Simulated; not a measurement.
Band alignment of van der Waals layers

Plane-wave DFT, PBE (D3 dispersion in the geometry where needed), scalar-relativistic PAW potentials, cutoff 420 eV, no spin-orbit coupling; no spin polarisation. Each layer was relaxed alone in vacuum; layers built from a prototype may never have been made or may have a lower form. Levels count down from the vacuum level.

```csv
layer,valence top (eV),conduction bottom (eV)
P (Pmna as a slab),4.92,4.19
ZrS₂ (P-3m1 as a slab),6.40,5.30
InSe (P-6m2 as a slab),5.99,4.36
MoSe₂ (P-6m2 as a slab),5.28,3.72
```

Line the vacuum levels up. What type is each pair, where do electrons and holes collect, and what gap is left across the pair?

| pair | type | electrons | holes | highest valence top to lowest conduction bottom (eV) |
| --- | --- | --- | --- | --- |
| P / ZrS₂ | III (broken) | ZrS₂ | P | -0.38 |
| P / InSe | II (staggered), close call | InSe | P | 0.56 |
| P / MoSe₂ | I (straddling) | P | P | 0.73 |
| ZrS₂ / InSe | II (staggered) | ZrS₂ | InSe | 0.69 |
| ZrS₂ / MoSe₂ | III (broken), close call | ZrS₂ | MoSe₂ | -0.02 |
| InSe / MoSe₂ | II (staggered) | InSe | MoSe₂ | 0.92 |

Electrons fall to the conduction band that lies deepest under vacuum, holes rise to the shallowest valence band. Type II parts the carriers (detectors, tunnel transistors once the gap left is small), type I gathers them (emitters), and in type III charge moves over until a dipole builds up, so the rule fails there. It holds best for weak coupling; no stack was computed, and quasiparticle corrections widen the gap of a free layer by about 1 eV or more. That can turn type III into II. A close call has an offset or a gap across the pair under 0.1 eV in size, or puts a carrier in the layer whose edges move out most (as a rule the one with the wider gap) by a margin that the corrections can undo; such pairs can change type.

Spin-orbit coupling, left out, can lift the valence top by a tenth of an eV or more in selenides, tellurides and layers of other heavy elements.

Cost: about 5.6 core-minutes for the runs cited, on Intel Xeon Processor @ 2.70GHz, Intel Xeon 6975P-C (Granite Rapids), AMD EPYC 9R45 (Zen 5) (shared hosts).